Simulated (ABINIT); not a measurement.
# HfPd (Pm-3m) in ABINIT: further runs

One crystal, HfPd, is run at these levels: LDA-PZ, revPBE+D3(BJ), PBE; tasks: band structure, equation of state.

Everything below comes from runs of ABINIT 10.8.3 (patched build). Logs are shortened: lines on timing, memory, paths and dates and some standing lists are left out, and cuts for length are marked. The log counts tension as positive stress, the text compression.

### Step 1. The structure

It takes space group Pm-3m (No. 221, cubic). The conventional cell has a = 3.306 Å, b = 3.306 Å, c = 3.306 Å, α = 90.00°, β = 90.00°, γ = 90.00°. Hf (site symmetry m-3m) has 8 Pd at 2.86 Å as nearest neighbours. Pd (site symmetry m-3m) has 8 Hf at 2.86 Å as nearest neighbours.

The cell comes from a database or a generator and needn't be the stable form of this composition.

### Step 2. Band structure, LDA-PZ

run.abi reads:

```
# Datasets: ground state, then fixed potential
ndtset 2

# Pseudopotentials
pp_dirpath "./"
pseudos "Hf.LDA_PW-JTH.xml, Pd.LDA_PW-JTH.xml"

# Structure
acell 3.30558441 3.30558441 3.30558441 Angstrom
rprim
     1.0000000000     0.0000000000     0.0000000000
     0.0000000000     1.0000000000     0.0000000000
     0.0000000000     0.0000000000     1.0000000000
ntypat 2
znucl 72 46
natom 2
typat 1 2
xcart
     0.0000000000     0.0000000000     0.0000000000
     3.1233246084     3.1233246084     3.1233246084

# Plane-wave basis
ecut 625.861884 eV
pawecutdg 45.0

# Exchange and correlation
ixc 2

# Bands and occupations
occopt 3
tsmear 0.00183747

# SCF cycle
nstep 100

# Output
iomode 3
prtwf 0
prteig 0
prtebands 0
enunit 1
prtden1 1

# Dataset 1
kptopt1 1
ngkpt1 8 8 8
nshiftk1 1
shiftk1 0.0 0.0 0.0
nband1 19
tolvrs1 1.0e-9

# Dataset 2: bands along G-X-M-G-R-X
iscf2 -2
getden2 1
nband2 23
nbdbuf2 2
tolwfr2 1.0e-12
kptopt2 -5
ndivsm2 6
prteig2 1
prtvol2 -3
kptbounds2
     0.0000000000     0.0000000000     0.0000000000
     0.0000000000     0.5000000000     0.0000000000
     0.5000000000     0.5000000000     0.0000000000
     0.0000000000     0.0000000000     0.0000000000
     0.5000000000     0.5000000000     0.5000000000
     0.0000000000     0.5000000000     0.0000000000
```

Potentials or basis: JTH PAW LDA v2.0.

On the command line:

```bash
$ abinit run.abi > log 2>&1
```

run.abo:

```text
.Version 10.8.3 of ABINIT
 DATASET    1 : space group Pm -3 m (#221); Bravais cP (primitive cubic)
================================================================================
 Values of the parameters that define the memory need for DATASET  1.
     intxc =       0    ionmov =       0      iscf =      17    lmnmax =      18
     lnmax =       6     mgfft =      30  mpssoang =       3    mqgrid =    3001
     natom =       2  nloc_mem =       2    nspden =       1   nspinor =       1
    nsppol =       1      nsym =      48    n1xccc =       1    ntypat =       2
    occopt =       3   xclevel =       1
       mpw =        1300          nfft =       27000          nkpt =          35
 PAW method is used; the additional fine FFT grid is defined by:
   mgfftf=        40    nfftf =     64000
================================================================================
================================================================================

 DATASET    2 : space group Pm -3 m (#221); Bravais cP (primitive cubic)
================================================================================
 Values of the parameters that define the memory need for DATASET  2.
     intxc =       0    ionmov =       0      iscf =      -2    lmnmax =      18
     lnmax =       6     mgfft =      30  mpssoang =       3    mqgrid =    3001
     natom =       2  nloc_mem =       2    nspden =       1   nspinor =       1
    nsppol =       1      nsym =      48    n1xccc =       1    ntypat =       2
    occopt =       3   xclevel =       1
       mpw =        1310          nfft =       27000          nkpt =          39
 PAW method is used; the additional fine FFT grid is defined by:
   mgfftf=        40    nfftf =     64000
================================================================================
================================================================================

--------------------------------------------------------------------------------
------------- Echo of variables that govern the present computation ------------
--------------------------------------------------------------------------------
 -outvars: echo values of preprocessed input variables --------
            acell      6.2466492210E+00  6.2466492210E+00  6.2466492210E+00 Bohr
              amu      1.78490000E+02  1.06420000E+02
             ecut      2.30000000E+01 Hartree
           enunit           1
           getden1          0
           getden2          1
             iscf1         17
             iscf2         -2
              ixc           2
           jdtset        1    2
           kptopt1          1
           kptopt2         -5
         kptrlatt        8    0    0      0    8    0      0    0    8
          kptrlen1     4.99731938E+01
          kptrlen2     3.00000000E+01
            natom           2
            nband1         19
            nband2         23
           nbdbuf1          0
           nbdbuf2          2
           ndtset           2
           ndivsm1          0
           ndivsm2          6
            ngfft          30      30      30
          ngfftdg          40      40      40
             nkpt1         35
             nkpt2         39
            nstep         100
             nsym          48
           ntypat           2
           occopt           3
        pawecutdg      4.50000000E+01 Hartree
        prtebands           0
           prteig1          0
           prteig2          1
           prtvol1          0
           prtvol2         -3
            prtwf           0
           shiftk1     0.00000000E+00  0.00000000E+00  0.00000000E+00
           shiftk2     5.00000000E-01  5.00000000E-01  5.00000000E-01
          spgroup         221
           tolvrs1     1.00000000E-09
           tolvrs2     0.00000000E+00
           tolwfr1     0.00000000E+00
           tolwfr2     1.00000000E-12
           tsmear      1.83747000E-03 Hartree
            typat      1  2
           useylm           1
           xangst      0.0000000000E+00  0.0000000000E+00  0.0000000000E+00
[... 240 lines left out ...]
cutoff_energies: {ecut:  23.0, pawecutdg:  45.0, }
electrons: {nelect:   3.00000000E+01, charge:   0.00000000E+00, occopt:   3.00000000E+00, tsmear:   1.83747000E-03, }
meta: {optdriver: 0, ionmov: 0, optcell: 0, iscf: -2, paral_kgb: 0, }
...

 mkfilename : getden/=0, take file _DEN from output of DATASET   1.

 Exchange-correlation functional for the present dataset will be:
  LDA: Perdew-Zunger-Ceperley-Alder - ixc=2
  J.P.Perdew and A.Zunger, PRB 23, 5048 (1981)

 Real(R)+Recip(G) space primitive vectors, cartesian coordinates (Bohr,Bohr^-1):
 R(1)=  6.2466492  0.0000000  0.0000000  G(1)=  0.1600858  0.0000000  0.0000000
 R(2)=  0.0000000  6.2466492  0.0000000  G(2)=  0.0000000  0.1600858  0.0000000
 R(3)=  0.0000000  0.0000000  6.2466492  G(3)=  0.0000000  0.0000000  0.1600858
 Unit cell volume ucvol=  2.4374817E+02 bohr^3
 Angles (23,13,12)=  9.00000000E+01  9.00000000E+01  9.00000000E+01 degrees

 Coarse grid specifications (used for wave-functions):

 getcut: wavevector=  0.0000  0.0000  0.0000  ngfft=  30  30  30
         ecut(hartree)=     23.000   => boxcut(ratio)=   2.22456

 getcut : COMMENT -
  Note that boxcut > 2.2 ; recall that boxcut=Gcut(box)/Gcut(sphere) = 2
  is sufficient for exact treatment of convolution.
  Such a large boxcut is a waste : you could raise ecut
  e.g. ecut=   28.454963 Hartrees makes boxcut=2

 Fine grid specifications (used for densities):

 getcut: wavevector=  0.0000  0.0000  0.0000  ngfft=  40  40  40
         ecut(hartree)=     45.000   => boxcut(ratio)=   2.12052
--------------------------------------------------------------------------------

================================================================================
 Non-SCF case, kpt    1 (  0.00000  0.00000  0.00000), residuals and eigenvalues=
  8.10E-13  9.09E-13  5.19E-13  7.89E-13  4.71E-13  8.74E-13  5.78E-13  6.25E-13
  9.73E-13  5.78E-13  5.55E-13  8.33E-13  8.71E-13  4.99E-13  2.81E-13  7.23E-13
  9.77E-13  4.34E-13  9.07E-13  5.71E-13  3.21E-13  9.41E-13  9.93E-10
 -2.9621E+00 -2.1377E+00 -1.7045E+00 -1.7045E+00 -1.7045E+00 -9.7942E-01
 -9.7942E-01 -9.7942E-01 -1.3525E-01 -3.2642E-02 -3.2642E-02  4.1175E-02
  4.1175E-02  4.1175E-02  1.8771E-01  1.8771E-01  3.2336E-01  3.2336E-01
  3.2336E-01  4.2811E-01  4.2811E-01  4.2811E-01  6.7126E-01
 Non-SCF case, kpt    2 (  0.00000  0.08333  0.00000), residuals and eigenvalues=
  9.37E-13  7.45E-13  8.59E-13  7.20E-13  8.55E-13  6.99E-13  6.99E-13  8.51E-13
  9.80E-13  7.28E-13  6.41E-13  9.75E-13  5.91E-13  6.02E-13  6.85E-13  8.67E-13
[... 287 lines left out ...]
  9.54E-13  4.06E-13  9.97E-13  9.33E-13  6.14E-13  7.56E-13  5.22E-13  7.38E-13
  5.31E-13  8.04E-13  6.15E-13  7.48E-13  8.67E-13  3.48E-12  8.77E-10
 -2.9621E+00 -2.1373E+00 -1.7055E+00 -1.7045E+00 -1.7045E+00 -9.9038E-01
 -9.7916E-01 -9.7913E-01 -9.6395E-03 -7.5313E-03  5.9888E-03  3.2000E-02
  4.2355E-02  4.9385E-02  1.2144E-01  1.3320E-01  1.9753E-01  2.1239E-01
  2.9411E-01  3.5559E-01  6.3073E-01  6.3463E-01  6.3496E-01
 Non-SCF case, kpt   39 (  0.00000  0.50000  0.00000), residuals and eigenvalues=
  5.62E-13  8.90E-13  7.40E-13  8.63E-13  9.75E-13  4.49E-13  7.40E-13  8.19E-13
  7.40E-13  6.90E-13  6.99E-13  6.35E-13  8.06E-13  9.30E-13  7.30E-13  5.21E-13
  8.36E-13  7.09E-13  8.39E-13  6.22E-13  9.27E-13  9.43E-13  4.93E-07
 -2.9621E+00 -2.1373E+00 -1.7055E+00 -1.7044E+00 -1.7044E+00 -9.9052E-01
 -9.7880E-01 -9.7880E-01 -8.7536E-03 -6.3065E-03  5.3006E-03  3.5281E-02
  3.5281E-02  5.4400E-02  1.2436E-01  1.2510E-01  1.9890E-01  1.9890E-01
  2.9342E-01  3.5462E-01  6.4222E-01  6.4223E-01  6.8808E-01

--- !ResultsGS
iteration_state: {dtset: 2, }
comment   : Summary of ground state results
lattice_vectors:
- [  6.2466492,   0.0000000,   0.0000000, ]
- [  0.0000000,   6.2466492,   0.0000000, ]
- [  0.0000000,   0.0000000,   6.2466492, ]
lattice_lengths: [   6.24665,    6.24665,    6.24665, ]
lattice_angles: [ 90.000,  90.000,  90.000, ] # degrees, (23, 13, 12)
lattice_volume:   2.4374817E+02
convergence: {deltae:  0.000E+00, res2:  0.000E+00, residm:  9.997E-13, diffor:  0.000E+00, }
etotal    :  -1.79397467E+02
entropy   :   0.00000000E+00
fermie    :   1.57306296E-01
cartesian_stress_tensor: null
pressure_GPa: null
xred      :
- [  0.0000E+00,   0.0000E+00,   0.0000E+00, Hf]
- [  5.0000E-01,   5.0000E-01,   5.0000E-01, Pd]
cartesian_forces: null
force_length_stats: {min: null, max: null, mean: null, }
...

 Integrated electronic density in atomic spheres:
 ------------------------------------------------
 Atom  Sphere_radius  Integrated_density
    1        2.41119          9.43825770
    2        2.51165         17.02135456

================================================================================

 ----iterations are completed or convergence reached----

 Mean square residual over all n,k,spin=   72.439E-14; max=  99.969E-14
 reduced coordinates (array xred) for    2 atoms
       0.000000000000      0.000000000000      0.000000000000
       0.500000000000      0.500000000000      0.500000000000

 cartesian coordinates (angstrom) at end:
    1      0.00000000000000     0.00000000000000     0.00000000000000
    2      1.65279220500000     1.65279220500000     1.65279220500000
 length scales=  6.246649220970  6.246649220970  6.246649220970 bohr
              =  3.305584410000  3.305584410000  3.305584410000 angstroms
 Eigenvalues (   eV  ) for nkpt=  39  k points:
 kpt#   1, nband= 23, wtk=  1.00000, kpt=  0.0000  0.0000  0.0000 (reduced coord)
 -80.60381  -58.16995  -46.38293  -46.38293  -46.38293  -26.65142  -26.65142  -26.65142
  -3.68047   -0.88824   -0.88824    1.12042    1.12042    1.12042    5.10787    5.10787
   8.79905    8.79905    8.79905   11.64946   11.64946   11.64946   18.26593
 kpt#   2, nband= 23, wtk=  1.00000, kpt=  0.0000  0.0833  0.0000 (reduced coord)
 -80.60372  -58.16921  -46.38462  -46.38275  -46.38275  -26.67217  -26.65024  -26.65024
  -3.54261   -0.83633   -0.80704    1.10692    1.10692    1.14263    5.00958    5.14107
   8.31325    8.31325    8.74512   11.15330   12.27040   12.27040   18.73670
 kpt#   3, nband= 23, wtk=  1.00000, kpt=  0.0000  0.1667  0.0000 (reduced coord)
 -80.60348  -58.16724  -46.38922  -46.38224  -46.38224  -26.72857  -26.64718  -26.64718
  -3.14122   -0.68633   -0.58497    1.07193    1.07193    1.20454    4.73352    5.18137
   7.43268    7.43268    8.59750   10.14066   13.55594   13.55594   18.70451
 kpt#   4, nband= 23, wtk=  1.00000, kpt=  0.0000  0.2500  0.0000 (reduced coord)
 -80.60315  -58.16454  -46.39550  -46.38155  -46.38155  -26.80463  -26.64299  -26.64299
  -2.51263   -0.45715   -0.28602    1.02878    1.02878    1.29227    4.33487    5.02377
   6.60488    6.60488    8.39497    9.33234   15.05748   15.05748   18.16294
 kpt#   5, nband= 23, wtk=  1.00000, kpt=  0.0000  0.3333  0.0000 (reduced coord)
[... 125 lines left out ...]
  -0.49993    0.01132    0.34398    0.49559    0.81246    2.12667    3.05280    4.99275
   5.00130    7.73687    7.92908   10.00728   14.85072   15.28710   16.59814
 kpt#  37, nband= 23, wtk=  1.00000, kpt=  0.1250  0.5000  0.1250 (reduced coord)
 -80.60213  -58.15567  -46.40813  -46.38413  -46.38383  -26.93951  -26.67222  -26.66938
  -0.41266   -0.11205    0.22477    0.68074    1.05134    1.59768    3.17268    4.19998
   5.24650    6.64937    8.00739    9.78347   15.78080   16.57448   16.89445
 kpt#  38, nband= 23, wtk=  1.00000, kpt=  0.0625  0.5000  0.0625 (reduced coord)
 -80.60240  -58.15823  -46.40808  -46.38121  -46.38112  -26.94972  -26.64430  -26.64350
  -0.26230   -0.20494    0.16296    0.87075    1.15253    1.34382    3.30457    3.62461
   5.37502    5.77943    8.00320    9.67618   17.16292   17.26923   17.27808
 kpt#  39, nband= 23, wtk=  1.00000, kpt=  0.0000  0.5000  0.0000 (reduced coord)
 -80.60250  -58.15915  -46.40804  -46.38017  -46.38017  -26.95355  -26.63454  -26.63454
  -0.23820   -0.17161    0.14424    0.96006    0.96006    1.48030    3.38412    3.40410
   5.41238    5.41238    7.98446    9.64965   17.47561   17.47596   18.72354

== END DATASET(S) ==============================================================
================================================================================

 -outvars: echo values of variables after computation  --------
            acell      6.2466492210E+00  6.2466492210E+00  6.2466492210E+00 Bohr
           etotal1    -1.7939746747E+02
            fcart1    -0.0000000000E+00 -0.0000000000E+00 -0.0000000000E+00
                      -0.0000000000E+00 -0.0000000000E+00 -0.0000000000E+00
           strten1     2.7125696778E-04  2.7125696778E-04  2.7125696778E-04
                       0.0000000000E+00  0.0000000000E+00  0.0000000000E+00
           xangst      0.0000000000E+00  0.0000000000E+00  0.0000000000E+00
                       1.6527922050E+00  1.6527922050E+00  1.6527922050E+00
             xred      0.0000000000E+00  0.0000000000E+00  0.0000000000E+00
                       5.0000000000E-01  5.0000000000E-01  5.0000000000E-01
 Calculation completed.
```

Run time: 84 s. Hardware: 1 thread of Arm Neoverse V2, shared host; peak memory 0.12 GiB.

What came out:

```yaml
Free_energy: -4881.6538 eV
Pressure: -8.0 GPa
Band_gap_on_the_k_mesh: none (metal or under the smearing width)
Valence_electrons_inside_the_program's_atomic_spheres: Hf 9.44; Pd 17.02
```

Levels at the corners of the path, in eV from the Fermi level:
```tsv
point	band 11	band 12	band 13	band 14	band 15	band 16	band 17	band 18	band 19	band 20
Γ	-5.17	-3.16	-3.16	-3.16	0.83	0.83	4.52	4.52	4.52	7.37
X	-4.14	-3.32	-3.32	-2.80	-0.90	-0.88	1.13	1.13	3.70	5.37
M	-4.07	-4.07	-2.12	-1.05	0.62	0.62	1.41	3.97	3.97	5.31
Γ	-5.17	-3.16	-3.16	-3.16	0.83	0.83	4.52	4.52	4.52	7.37
R	-4.07	-2.08	-2.08	-2.04	-2.04	-2.04	4.77	5.48	5.48	7.87
X	-4.14	-3.32	-3.32	-2.80	-0.90	-0.88	1.13	1.13	3.70	5.37
```

Caveat: spin-orbit coupling is left out, which moves the levels of the heavy elements.

### Step 3. Equation of state, revPBE+D3(BJ)

run.abi reads:

```
ndtset 7
getwfk -1
scalecart1 3*0.9795861087
scalecart2 3*0.9864848297
scalecart3 3*0.9932883884
scalecart4 3*1.0000000000
scalecart5 3*1.0066227096
scalecart6 3*1.0131594038
scalecart7 3*1.0196128224

pp_dirpath "./"
pseudos "Hf.GGA_PBE-JTH.xml, Pd.GGA_PBE-JTH.xml"

acell 3.30558441 3.30558441 3.30558441 Angstrom
rprim
     1.0000000000     0.0000000000     0.0000000000
     0.0000000000     1.0000000000     0.0000000000
     0.0000000000     0.0000000000     1.0000000000
ntypat 2
znucl 72 46
natom 2
typat 1 2
xred
     0.0000000000     0.0000000000     0.0000000000
     0.5000000000     0.5000000000     0.5000000000

ecut 23.0
pawecutdg 45.0

kptopt 1
ngkpt 8 8 8
nshiftk 1
shiftk 0.0 0.0 0.0

ixc 14
vdw_xc 7

nband 19
occopt 3
tsmear 0.00183747

nstep 100
tolvrs 1.0e-9

iomode 3
prtwf 1
prtden 0
prteig 0
prtebands 0
enunit 2
```

Potentials or basis: JTH PAW PBE v2.0.

On the command line:

```bash
$ abinit run.abi > log 2>&1
```

Run time: 5.6 min. Hardware: 1 thread of Arm Neoverse V2, shared host; peak memory 0.17 GiB.

It converged, with:

```yaml
Equilibrium_volume: 17.63 Å³/atom
Bulk_modulus: 166 GPa
Pressure_derivative_of_the_bulk_modulus: 4.3
```

Energy against volume, from the lowest point:
| volume (Å³/atom) | energy (meV/atom) |
| --- | --- |
| 16.976 | 13.28 |
| 17.337 | 2.49 |
| 17.699 | 0.00 |
| 18.060 | 5.07 |
| 18.421 | 16.87 |
| 18.782 | 34.65 |
| 19.143 | 57.91 |

Caveat: pressures at fixed basis lie under the slope of the energies; the PAW data sets were made with another functional, which shifts forces and pressure a little. Spin-orbit coupling is left out, which matters for the levels of Hf.

### Step 4. Band structure, PBE

run.abi reads:

```
# Datasets: ground state, then fixed potential
ndtset 2

# Pseudopotentials
pp_dirpath "./"
pseudos "Hf.GGA_PBE-JTH.xml, Pd.GGA_PBE-JTH.xml"

# Structure
acell 3*1.0 Angstrom
rprim
     3.3055844100     0.0000000000     0.0000000000
     0.0000000000     3.3055844100     0.0000000000
     0.0000000000     0.0000000000     3.3055844100
ntypat 2
znucl 72 46
natom 2
typat 1 2
xcart
     0.0000000000     0.0000000000     0.0000000000
     1.6527922050     1.6527922050     1.6527922050 Angstrom

# Plane-wave basis
ecut 23.0
pawecutdg 45.0

# Exchange and correlation
ixc 11

# Bands and occupations
occopt 3
tsmear 0.05 eV

# SCF cycle
nstep 100

# Output
iomode 3
prtwf 0
prteig 0
prtebands 0
prtden1 1
prtvha1 1
prtvclmb1 1
prtpot1 1

# Dataset 1
kptopt1 1
ngkpt1 8 8 8
nshiftk1 1
shiftk1 0.0 0.0 0.0
nband1 19
tolvrs1 1.0e-9

# Dataset 2: bands along G-X-M-G-R-X
iscf2 -2
getden2 1
nband2 23
nbdbuf2 2
tolwfr2 1.0e-12
kptopt2 -5
ndivsm2 5
prteig2 1
kptbounds2
     0.0000000000     0.0000000000     0.0000000000
     0.0000000000     0.5000000000     0.0000000000
     0.5000000000     0.5000000000     0.0000000000
     0.0000000000     0.0000000000     0.0000000000
     0.5000000000     0.5000000000     0.5000000000
     0.0000000000     0.5000000000     0.0000000000
```

On the command line:

```bash
$ abinit run.abi > log 2>&1
```

Wall time 92 s (1 thread of Arm Neoverse V2, shared host); peak memory 0.14 GiB.

It converged, with:

* Free energy: -4868.1397 eV
* Pressure: 3.0 GPa
* Band gap on the k mesh: none (metal or under the smearing width)
* Valence electrons inside the program's atomic spheres: Hf 9.42; Pd 17.03

Levels at the corners of the path, in eV from the Fermi level:
| point | band 12 | band 13 | band 14 | band 15 | band 16 | band 17 | band 18 | band 19 |
| --- | --- | --- | --- | --- | --- | --- | --- | --- |
| Γ | -3.17 | -3.17 | -3.17 | 0.84 | 0.84 | 4.56 | 4.56 | 4.56 |
| X | -3.34 | -3.34 | -2.82 | -0.90 | -0.85 | 1.17 | 1.17 | 3.76 |
| M | -4.08 | -2.15 | -1.04 | 0.56 | 0.56 | 1.42 | 3.99 | 3.99 |
| Γ | -3.17 | -3.17 | -3.17 | 0.84 | 0.84 | 4.56 | 4.56 | 4.56 |
| R | -2.11 | -2.11 | -2.03 | -2.03 | -2.03 | 4.93 | 5.55 | 5.55 |
| X | -3.34 | -3.34 | -2.82 | -0.90 | -0.85 | 1.17 | 1.17 | 3.76 |

Caveat: spin-orbit coupling is left out, which moves the levels of the heavy elements.

### Step 5. Summary

| task | level | potentials or basis | gap on the mesh (eV) | pressure (GPa) |
| --- | --- | --- | --- | --- |
| band structure | LDA-PZ | JTH PAW LDA v2.0 | none | -8.0 |
| equation of state | revPBE+D3(BJ) | JTH PAW PBE v2.0 | - | - |
| band structure | PBE | JTH PAW PBE v2.0 | none | 3.0 |

Alike in all rows: no spin polarisation; cell as given; k mesh 8 × 8 × 8; cutoff (eV) 626; smearing fermi-dirac 0.05 eV.

Caveats: spin-orbit coupling is left out, which moves the levels of the heavy elements (some runs); pressures at fixed basis lie under the slope of the energies (some runs); the PAW data sets were made with another functional, which shifts forces and pressure a little (some runs).

Absolute energies hang on the potentials; compare differences alone.
